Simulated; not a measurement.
ZnO under strains and displacements

Theory: DFT PBE, scalar-relativistic, plane waves, PAW.

Plane waves to 420 eV, a k mesh through Γ of 9×9×4 on the computed 4-atom cell and Gaussian smearing (0.02 eV); no spin polarisation.

Reference cell:

```
Zn O
1.0
     3.28797    0.00000    0.00000
    -1.64398    2.84746    0.00000
     0.00000    0.00000    7.13044
Zn O
2 2
Direct
  0.00000 0.00000 0.75000
  0.00000 0.00000 0.25000
  0.33333 0.66667 0.25000
  0.66667 0.33333 0.75000
```

Each variant moves atoms of this cell by the vectors given, if any (Å), and then applies a symmetric strain (tensor components, Cartesian axes). The reference cell isn't relaxed at this level. Energies are per atom at zero smearing, counted from the lowest variant. Pressure is positive in compression.

1. strain (xx yy zz yz xz xy, %) -1.35 -1.35 0.15 0.00 0.00 0.00; moves: Zn1 (0.000, 0.000, -0.063); Zn2 (0.000, 0.000, 0.063); O3 (0.000, 0.000, 0.127); O4 (0.000, 0.000, -0.127)
2. strain (xx yy zz yz xz xy, %) -3.32 3.15 0.13 3.46 6.00 -5.61; moves: Zn1 (0.035, 0.013, 0.001); Zn2 (-0.028, -0.024, -0.001); O3 (-0.015, -0.001, -0.014); O4 (0.008, 0.012, 0.014)
3. strain (xx yy zz yz xz xy, %) -2.53 -2.53 -1.03 0.00 0.00 0.00
4. strain (xx yy zz yz xz xy, %) -2.98 -0.29 -3.12 -2.31 -4.00 -2.33; moves: Zn1 (-0.008, -0.005, 0.000); Zn2 (0.005, 0.003, -0.025); O3 (-0.017, -0.010, 0.041); O4 (0.020, 0.011, -0.017)
5. strain (xx yy zz yz xz xy, %) 4.14 4.14 -1.86 0.00 0.00 0.00
6. strain (xx yy zz yz xz xy, %) 6.29 6.29 0.29 0.00 0.00 0.00
7. no strain; moves: Zn2 (0.000, 0.045, 0.000)

```json
{"result": "A", "ΔE (meV/atom)": "106.2", "P (GPa)": "2.36", "largest force (eV/Å)": "2.36", "gap on mesh (eV)": "0.66"}
{"result": "B", "ΔE (meV/atom)": "0.0", "P (GPa)": "-0.59", "largest force (eV/Å)": "0.58", "gap on mesh (eV)": "0.76"}
{"result": "C", "ΔE (meV/atom)": "5.1", "P (GPa)": "3.07", "largest force (eV/Å)": "0.19", "gap on mesh (eV)": "0.83"}
{"result": "D", "ΔE (meV/atom)": "19.5", "P (GPa)": "7.14", "largest force (eV/Å)": "0.00", "gap on mesh (eV)": "0.83"}
{"result": "E", "ΔE (meV/atom)": "68.3", "P (GPa)": "-9.27", "largest force (eV/Å)": "0.00", "gap on mesh (eV)": "0.70"}
{"result": "F", "ΔE (meV/atom)": "143.6", "P (GPa)": "-11.97", "largest force (eV/Å)": "0.00", "gap on mesh (eV)": "0.66"}
{"result": "G", "ΔE (meV/atom)": "13.0", "P (GPa)": "4.06", "largest force (eV/Å)": "0.41", "gap on mesh (eV)": "0.67"}
```

(1) Which variant gave which result?

An odd mesh misses points on the zone edge, so a gap read on it can be too wide. Each cell of ZnO holds layers, and where no dispersion correction was added their binding is poorly described.

## Answers

(1) A is 2, B is 7, C is 1, D is 3, E is 5, F is 6, G is 4.

This form isn't the usual stable structure of the compound.

Run times: 7 timed runs behind this (PBE single point; inputs of 4 atoms) took 6.8 to 41 s of wall time each (median 9.9 s), on one thread (processor not recorded). Launch command: `dft run input.yaml --threads 1 --pin off --max-ram 1331MiB --backend cpu --events-out ev --progress --plain --runs-dir out`. The program was a development build.
